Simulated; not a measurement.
## PtS2 under changes of volume

One of the cells (18.261 Å³/atom); the others are scaled copies at fixed shape and fractional positions:

```xyz
3
Lattice="3.5432 0.0000 0.0000 -1.7716 3.0685 0.0000 0.0000 0.0000 5.0388" Properties=species:S:1:pos:R:3 pbc="T T T"
Pt    0.0000    0.0000    0.0000
S     1.7716    1.0228    3.8950
S     0.0000    2.0457    1.1438
```

- Program: an electronic-structure code
- Functional: r2SCAN
- Potentials or basis: all-electron LAPW, scalar-relativistic
- Cutoff: 274 eV (chosen from the basis error)
- Basis error allowed: 0.002 eV/atom
- k mesh: 9 × 9 × 5
- Occupations: fermi-dirac, width 0.05 eV
- Spin: no spin polarisation

| volume (Å³/atom) | energy over the lowest point (meV/atom) | pressure (GPa) | gap on the mesh (eV) | largest force (eV/Å) |
| --- | --- | --- | --- | --- |
| 17.165 | ? | ? | ? | ? |
| 17.531 | 90.78 | 17.3 | 1.25 | 1.900 |
| 17.896 | 56.27 | 13.1 | 1.22 | 1.544 |
| 18.261 | 30.83 | 9.3 | 1.20 | 1.217 |
| 18.626 | 13.52 | 5.9 | 1.17 | 0.915 |
| 18.992 | 3.50 | 2.9 | 1.15 | 0.636 |
| 19.357 | 0.00 | 0.2 | 1.12 | 0.379 |

Problem. What does the run at 17.165 Å³/atom give?

Solution. Energy over the lowest point 135.42 meV/atom; pressure 22.0 GPa; gap on the mesh 1.27 eV; largest force 2.286 eV/Å.

Worked out: A Birch-Murnaghan fit of order 3 (a polynomial in V^(-2/3)) to the other rows has its minimum at 19.39 Å³/atom, just outside them, with B0 = V·E''(V) = 135 GPa and B' = 4.8 at fixed shape and positions, which overstates the stiffness. It gives 135.60 meV/atom at 17.165 Å³/atom, against the run's 135.42, and -dE/dV = 22.0 GPa, against 22.0. A straight line through the other rows of the gap, of slope -1.28 eV per unit of ln V, extrapolates to 1.28 eV, against the run's 1.27.

Energies are extrapolated to zero smearing.

Caveats: spin-orbit coupling is left out, which moves the levels of the heavy elements; an odd mesh through Γ misses points on the zone boundary, where band edges often lie; forces of over 1 eV/Å show positions far from the minimum, so gaps and moduli don't describe the material at rest (some runs).

Time and hardware: 7 timed runs behind this (r2SCAN single point; inputs of 3 atoms) took 16 to 19 s of wall time each (median 17 s), on 2 threads of Arm Neoverse V2. Launch command: `dft run input.yaml --threads 2 --pin off --max-ram 6144MiB --backend cpu --events-out ev --progress --plain --runs-dir out`. The hosts were shared, and the program was a development build.
